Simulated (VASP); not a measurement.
# FeSi2 (P1) in VASP: reference runs

Reference runs on FeSi2: the cell as given.

All numbers are computed with VASP 6.6.1; they aren't measurements. Logs are shortened: lines on timing, memory, paths and dates and some standing lists are left out, and cuts for length are marked.

### 1 The cell of the first run

The typed cell holds 6 atoms: a = 3.796 Å, b = 3.796 Å, c = 5.128 Å, α = 90.00°, β = 90.00°, γ = 90.00°.

### 2 Single point, PBE, collinear spin, ferromagnetic start (atom 6 moved 0.45 Å)

File INCAR:

```
SYSTEM = FeSi2
PREC = Accurate ; ENCUT = 520
EDIFF = 1E-7 ; ISMEAR = -1
SIGMA = 0.05 ; LREAL = .False.
LASPH = .True. ; NELM = 100
ALGO = Normal ; ISIF = 2
LWAVE = .False. ; LCHARG = .True.
ISPIN = 2 ; MAGMOM = 3 3 0 0 0 0
LORBIT = 11 ; LMAXMIX = 4
GGA = PE ; LELF = .True.
LVHAR = .True. ; NBANDS = 29
```

File KPOINTS:

```
Automatic mesh
0
Gamma
  7 7 5
  0 0 0
```

File POSCAR:

```
FeSi2
1.0
    2.6840000000      2.6840000000      0.0000000000
    2.6840000000     -2.6840000000      0.0000000000
    0.0000000000      0.0000000000     -5.1280000000
Fe Si
2 4
Direct
    0.0107521300      0.0159763000      0.9967258700
    0.5107521300      0.5159763000      0.9967258700
    0.5107521300      0.0159763000      0.7267258700
    0.0107521300      0.5159763000      0.7267258700
    0.5107521300      0.0159763000      0.2667258700
    0.9462393600      0.4201185200      0.2863706700
```

Potentials or basis: VASP PAW PBE potentials, release 64 (Fe, Si).

Run with:

```sh
> cat potpaw_PBE.64/Fe/POTCAR potpaw_PBE.64/Si/POTCAR > POTCAR
> mpirun -np 1 vasp_std > vasp.out
```

OUTCAR:

```text
SYSTEM = FeSi2
   PREC = Accurate
   ENCUT = 520
   EDIFF = 1E-7
   ISMEAR = -1
   LREAL = .False.
   LASPH = .True.
   NELM = 100
   ISIF = 2
   ISPIN = 2
   LORBIT = 11
   GGA = PE

 ion  position               nearest neighbor table
   1  0.011  0.016  0.997-   6 2.15   4 2.35   3 2.35   4 2.35   3 2.35   5 2.35   5 2.35   2 2.68
                             2 2.68   2 2.68   2 2.68   6 2.72
   2  0.511  0.516  0.997-   6 2.25   4 2.35   3 2.35   3 2.35   4 2.35   5 2.35   5 2.35   6 2.63
                             1 2.68   1 2.68   1 2.68   1 2.68
   3  0.511  0.016  0.727-   1 2.35   2 2.35   2 2.35   1 2.35   5 2.36   4 2.68   4 2.68   4 2.68
                             4 2.68   5 2.77
   4  0.011  0.516  0.727-   6 2.30   2 2.35   1 2.35   1 2.35   2 2.35   3 2.68   3 2.68   3 2.68
                             3 2.68   6 2.90
   5  0.511  0.016  0.267-   6 2.26   2 2.35   1 2.35   2 2.35   1 2.35   3 2.36   6 2.64   3 2.77
                             6 2.80   6 3.12
   6  0.946  0.420  0.286-   1 2.15   2 2.25   5 2.26   4 2.30   2 2.63   5 2.64   1 2.72   5 2.80
                             4 2.90   5 3.12

  LATTYP: Found a simple tetragonal cell.
 ALAT       =     3.7957492014
 C/A-ratio  =     1.3509849381

  Lattice vectors:

 A1 = (   2.6840000000,   2.6840000000,   0.0000000000)
 A2 = (   2.6840000000,  -2.6840000000,   0.0000000000)
 A3 = (   0.0000000000,   0.0000000000,  -5.1280000000)

Analysis of symmetry for initial positions (statically):
=====================================================================
 Subroutine PRICEL returns:
 Original cell was already a primitive cell.

 Routine SETGRP: Setting up the symmetry group for a
 simple tetragonal supercell.

 Subroutine GETGRP returns: Found  1 space group operations
 (whereof  1 operations were pure point group operations)
 out of a pool of 16 trial point group operations.

The static configuration has the point symmetry C_1 .

Analysis of symmetry for dynamics (positions and initial velocities):
=====================================================================
 Subroutine PRICEL returns:
 Original cell was already a primitive cell.

 Routine SETGRP: Setting up the symmetry group for a
 simple tetragonal supercell.

 Subroutine GETGRP returns: Found  1 space group operations
 (whereof  1 operations were pure point group operations)
 out of a pool of 16 trial point group operations.

The dynamic configuration has the point symmetry C_1 .

Analysis of structural, dynamic, and magnetic symmetry:
=====================================================================
 Subroutine PRICEL returns:
 Original cell was already a primitive cell.

 Routine SETGRP: Setting up the symmetry group for a
 simple tetragonal supercell.

 Subroutine GETGRP returns: Found  1 space group operations
 (whereof  1 operations were pure point group operations)
 out of a pool of 16 trial point group operations.

The overall configuration has the point symmetry C_1 .

 Subroutine INISYM returns: Found  1 space group operations
 (whereof  1 operations are pure point group operations),
 and found     1 'primitive' translations

----------------------------------------------------------------------------------------

                                     Primitive cell

  volume of cell :      73.8827

  direct lattice vectors                    reciprocal lattice vectors
     2.684000000  2.684000000  0.000000000     0.186289121  0.186289121  0.000000000
     2.684000000 -2.684000000  0.000000000     0.186289121 -0.186289121  0.000000000
     0.000000000  0.000000000 -5.128000000     0.000000000  0.000000000 -0.195007800

  length of vectors
     3.795749201  3.795749201  5.128000000     0.263452601  0.263452601  0.195007800

  position of ions in fractional coordinates (direct lattice)
     0.010752130  0.015976300  0.996725870
     0.510752130  0.515976300  0.996725870
     0.510752130  0.015976300  0.726725870
     0.010752130  0.515976300  0.726725870
     0.510752130  0.015976300  0.266725870
     0.946239360  0.420118520  0.286370670

  ion indices of the primitive-cell ions
[... 58 lines left out ...]
  0.285714  0.428571  0.000000      2.000000
  0.428571  0.428571  0.000000      2.000000
 [... further k-points ...]
   k-points           NKPTS =    123   k-points in BZ     NKDIM =    123   number of bands    NBANDS=     29
   number of dos      NEDOS =    301   number of ions     NIONS =      6
   total plane-waves  NPLWV =  31360
   dimension x,y,z NGX =    28 NGY =   28 NGZ =   40
   dimension x,y,z NGXF=    56 NGYF=   56 NGZF=   80
   ions per type =               2   4
   NGX,Y,Z   is equivalent  to a cutoff of  12.26, 12.26, 12.97 a.u.
   NGXF,Y,Z  is equivalent  to a cutoff of  24.53, 24.53, 25.94 a.u.
 SYSTEM =  FeSi2
   PREC   = accura    normal or accurate (medium, high low for compatibility)
   ISTART =      0    job   : 0-new  1-cont  2-samecut
   ICHARG =      2    charge: 1-file 2-atom 10-const
   ISPIN  =      2    spin polarized calculation?
   LNONCOLLINEAR =      F non collinear calculations
   LSORBIT =      F    spin-orbit coupling
   LASPH  =      T    aspherical Exc in radial PAW
   ENCUT  =  520.0 eV  38.22 Ry    6.18 a.u.   7.06  7.06  9.53*2*pi/ulx,y,z
   NELM   =    100;   NELMIN=  2; NELMDL= -5     # of ELM steps
   EDIFF  = 0.1E-06   stopping-criterion for ELM
   LREAL  =      F    real-space projection
   EDIFFG = 0.1E-05   stopping-criterion for IOM
   NSW    =      0    number of steps for IOM
   IBRION =     -1    ionic relax: 0-MD 1-quasi-New 2-CG
   NFREE  =      0    steps in history (QN), initial steepest desc. (CG)
   ISIF   =      2    stress and relaxation
   ISYM   =      2    0-nonsym 1-usesym 2-fastsym
   POTIM  = 0.5000    time-step for ionic-motion
   TEBEG  =    0.0;   TEEND  =   0.0 temperature during run
   PSTRESS=    0.0 pullay stress
   NELECT =      32.0000    total number of electrons
   NUPDOWN=      -1.0000    fix difference up-down
   EMIN   =  10.00;   EMAX   =-10.00  energy-range for DOS
   EFERMI =   0.00;   METHOD = LEGACY
   ISMEAR =    -1;   SIGMA  =   0.05  broadening in eV -4-tet -1-fermi 0-gaus
   EFERMI_NEDOS =   21; number of points for ismear=-14 and -15
   IALGO  =     38    algorithm
   IMIX   =      4    mixing-type and parameters
     AMIX     =   0.40;   BMIX     =  1.00
     AMIX_MAG =   1.60;   BMIX_MAG =  1.00
  volume/ion in A,a.u.               =      12.31        83.10
  Fermi-wavevector in a.u.,A,eV,Ry     =   1.238636  2.340683 20.874330  1.534220
  Thomas-Fermi vector in A             =   2.373153
   LORBIT       =     11    0 simple, 1 ext, 2 COOP (PROOUT), +10 PAW based schemes
   GGA     = PE    functional components
   LHFCALC =     F    Hartree Fock is set to
   AEXX    =    0.0000 exact exchange contribution
   IVDW    =     0    specifies the selected vdW correction
   LEPSILON=     F    determine dielectric tensor
   LRPA    =     F    only Hartree local field effects (RPA)
 spin polarized calculation
  energy-cutoff  :      520.00
  volume of cell :       73.88
 maximum number of plane-waves:      2007
   NGX = 15   NGY = 15   NGZ = 19

 number of electron      32.0000000 magnetization      -0.0623719

 number of electron      32.0000000 magnetization       0.0004202

 Free energy of the ion-electron system (eV)
  ---------------------------------------------------
  ext. energy  EPLUGINS =         0.00000000
  ---------------------------------------------------
  free energy    TOTEN  =       -39.75930693 eV

  energy without entropy =      -39.73996638  energy(sigma->0) =      -39.74963666

 E-fermi :   9.9417     XC(G=0): -11.9754

 val. band max:        9.9338012112   @ k =  -0.1429   0.1429   0.0000
 cond. band min:       9.9423187544   @ k =  -0.4286   0.1429   0.0000
 fundamental gap:      0.0085175432
 Fermi energy:         9.9417306005

 spin component 1

 k-point     1 :       0.0000    0.0000    0.0000
  band No.  band energies     occupation
      1      -4.0380      1.00000
      2       0.5855      1.00000
      3       1.9166      1.00000
      4       2.5106      1.00000
      5       5.2254      1.00000
      6       5.3899      1.00000
[... 733 lines left out ...]
     27      19.8070      0.00000
     28      20.0222      0.00000

 [... further k-points ...]

 spin component 2

 k-point     1 :       0.0000    0.0000    0.0000
  band No.  band energies     occupation
      1      -4.0380      1.00000
      2       0.5855      1.00000
      3       1.9166      1.00000
      4       2.5106      1.00000
      5       5.2254      1.00000
      6       5.3899      1.00000
[... 733 lines left out ...]
     27      19.8070      0.00000
     28      20.0222      0.00000

 [... further k-points ...]

 [bands above 28 left out]

------------------------ aborting loop because EDIFF is reached ----------------------------------------

  FORCE on cell =-STRESS in cart. coord.  units (eV):
  Direction    XX          YY          ZZ          XY          YZ          ZX
  --------------------------------------------------------------------------------------
  -------------------------------------------------------------------------------------
  Total        5.5111621      2.5793572      2.7164056     -0.2427000      0.6539493     -1.6607427
  in kB      119.5117841     55.9344062     58.9063571     -5.2630474     14.1811567    -36.0138790
  external PRESSURE =      78.1175158 kB  Pullay stress =       0.0000000 kB

 VOLUME and BASIS-vectors are now :
 -----------------------------------------------------------------------------
  energy-cutoff  :      520.00
  volume of cell :       73.88
      direct lattice vectors                 reciprocal lattice vectors
     2.684000000  2.684000000  0.000000000     0.186289121  0.186289121  0.000000000
     2.684000000 -2.684000000  0.000000000     0.186289121 -0.186289121  0.000000000
     0.000000000  0.000000000 -5.128000000     0.000000000  0.000000000 -0.195007800

 POSITION                                       TOTAL-FORCE (eV/Angst)
 -----------------------------------------------------------------------------------
      0.07174     -0.01402     -5.11121        -0.746230      0.802446      0.676121
      2.75574     -0.01402     -5.11121        -0.415925     -0.337031      0.096267
      1.41374      1.32798     -3.72665        -0.187613      0.031897      0.246692
      1.41374     -1.35602     -3.72665         0.061821      0.007542     -0.342548
      1.41374      1.32798     -1.36777        -2.187504      0.160150     -0.225590
      3.66730      1.41211     -1.46851         3.475451     -0.665003     -0.450942
 -----------------------------------------------------------------------------------
    total drift:                               -0.000541      0.000144      0.000433

  FREE ENERGIE OF THE ION-ELECTRON SYSTEM (eV)
  ---------------------------------------------------
  free  energy   TOTEN  =       -39.7593069281 eV

  energy  without entropy=      -39.7399663841  energy(sigma->0) =      -39.74963666

 total charge

# of ion       s       p       d       tot
------------------------------------------
    1        0.468   0.698   6.705   7.872
    2        0.460   0.685   6.677   7.822
    3        0.734   0.895   0.000   1.629
    4        0.735   0.901   0.000   1.636
    5        0.736   0.933   0.000   1.669
    6        0.754   0.927   0.000   1.680
--------------------------------------------------
tot          3.887   5.039  13.382  22.308

 magnetization (x)

# of ion       s       p       d       tot
------------------------------------------
    1       -0.000  -0.000   0.000   0.000
    2       -0.000  -0.000   0.000   0.000
    3       -0.000  -0.000   0.000  -0.000
    4       -0.000  -0.000   0.000  -0.000
    5       -0.000  -0.000   0.000  -0.000
    6       -0.000  -0.000   0.000  -0.000
--------------------------------------------------
tot         -0.000  -0.000   0.000   0.000
```

It took 7 min on 1 thread of AMD EPYC 9R45 (Zen 5), shared host; peak memory 0.44 GiB.

What came out:

- Free energy: -39.7593 eV
- Pressure: 7.8 GPa
- Largest force: 3.567 eV/Å
- Band gap on the k mesh: none (metal or under the smearing width)
- Net moment: 0.00 μB per cell
- Valence electrons inside the program's atomic spheres: Fe 7.87, 7.82; Si 1.63, 1.64, 1.67, 1.68

Forces on the atoms (eV/Å):
```
Fe  -0.746  0.802  0.676
Fe  -0.416 -0.337  0.096
Si  -0.188  0.032  0.247
Si   0.062  0.008 -0.343
Si  -2.188  0.160 -0.226
Si   3.475 -0.665 -0.451
```

Levels at points of the mesh, in eV from the Fermi level:
Spin up:
| k point | band 14 | band 15 | band 16 | band 17 | band 18 | band 19 |
| --- | --- | --- | --- | --- | --- | --- |
| (0.00, 0.00, 0.00) | -1.34 | -0.53 | 0.29 | 0.41 | 2.20 | 2.56 |
Spin down:
```tsv
k point	band 13	band 14	band 15	band 16	band 17	band 18	band 19	band 20
(0.00, 0.00, 0.00)	-1.45	-1.34	-0.53	0.29	0.41	2.20	2.56	3.17
```

Caveat: the starting moments collapsed, and a magnetic state may lie lower; forces of over 1 eV/Å show positions far from the minimum, so gaps and moduli don't describe the material at rest.
